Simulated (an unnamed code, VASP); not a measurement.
# Fe in VASP and in the unnamed code

```
CELL_PARAMETERS angstrom
2.43416 0.00000 0.00000
-1.21708 2.10804 0.00000
0.00000 0.00000 3.84193
ATOMIC_POSITIONS crystal
Fe 0.33333 0.66667 0.25000
Fe 0.66667 0.33333 0.75000
```

Alike in both runs: task single point; functional PBEsol; k mesh 17 × 17 × 10; occupations fermi-dirac, width 0.08 eV; no spin polarisation.

```csv
,VASP,unnamed code
version,VASP 6.6.1,unnamed code
potentials or method,"VASP PAW PBE potentials, release 64 (Fe), cutoff 520 eV","all-electron LAPW, scalar-relativistic"
```

|  | VASP | unnamed code | unnamed code less VASP |
| --- | --- | --- | --- |
| pressure (GPa) | -1.5 | -1.3 | +0.28 |
| largest component of the traceless stress (GPa) | 0.50 | 0.59 | +0.096 |

The unnamed code ran all-electron here, so the differences hold the error of VASP's frozen core and of both bases.

Caveats: the PAW data sets were made with another functional, which shifts forces and pressure a little (VASP); the run has no spin polarisation. Spin polarisation is off, so any magnetic state and its effect on volume and gap are missing.
